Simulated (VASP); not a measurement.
# Cs2WCl6 under changes of volume

One of the cells (30.467 Å³/atom); the others are scaled copies at fixed shape and fractional positions:

```xyz
9
Lattice="0.0000 5.1564 5.1564 5.1564 0.0000 5.1564 5.1564 5.1564 0.0000" Properties=species:S:1:pos:R:3 pbc="T T T"
W     0.0000    0.0000    0.0000
Cs    7.7346    7.7346    7.7346
Cs    2.5782    2.5782    2.5782
Cl    5.1564    5.1564    2.3843
Cl    5.1564    5.1564    7.9285
Cl    5.1564    2.3843    5.1564
Cl    2.3843    5.1564    5.1564
Cl    5.1564    7.9285    5.1564
Cl    7.9285    5.1564    5.1564
```

```yaml
Program: VASP 6.6.1
Functional: PBE
Potentials_or_basis: VASP PAW PBE potentials, release 64 (W_sv, Cs_sv, Cl)
Cutoff: 520 eV
k_mesh: 5 × 5 × 5
Occupations: fermi-dirac, width 0.05 eV
Spin: no spin polarisation
```

```csv
volume (Å³/atom),energy over the lowest point (meV/atom),pressure (GPa),largest force (eV/Å)
28.078,42.81,4.9,1.027
28.675,26.77,3.7,0.750
29.272,14.89,2.7,0.495
30.467,?,?,?
31.065,0.00,0.1,0.159
31.662,0.80,-0.5,0.344
```

Q: What does the run at 30.467 Å³/atom give?

A: Energy over the lowest point 1.86 meV/atom; pressure 0.9 GPa; largest force 0.042 eV/Å.

Worked out: A Birch-Murnaghan fit of order 3 (a polynomial in V^(-2/3)) to the other rows has its minimum at 31.18 Å³/atom with B0 = V·E''(V) = 37 GPa and B' = 4.8 at fixed shape and positions, which overstates the stiffness. It gives 1.87 meV/atom at 30.467 Å³/atom, against the run's 1.86, and -dE/dV = 0.9 GPa, against 0.9.

Energies are extrapolated to zero smearing.

Caveats: forces of over 1 eV/Å show positions far from the minimum, so gaps and moduli don't describe the material at rest (some runs).

Cost: 6 timed runs behind this (PBE equation of state; inputs of 9 atoms) took 3.3 to 6 min of wall time each (median 4.9 min), on one MPI rank of Intel Xeon Platinum 8259CL (Skylake/Cascade Lake). Launch command: `mpirun -np 1 vasp_std > vasp.out`. The hosts were shared, so the times are rough.
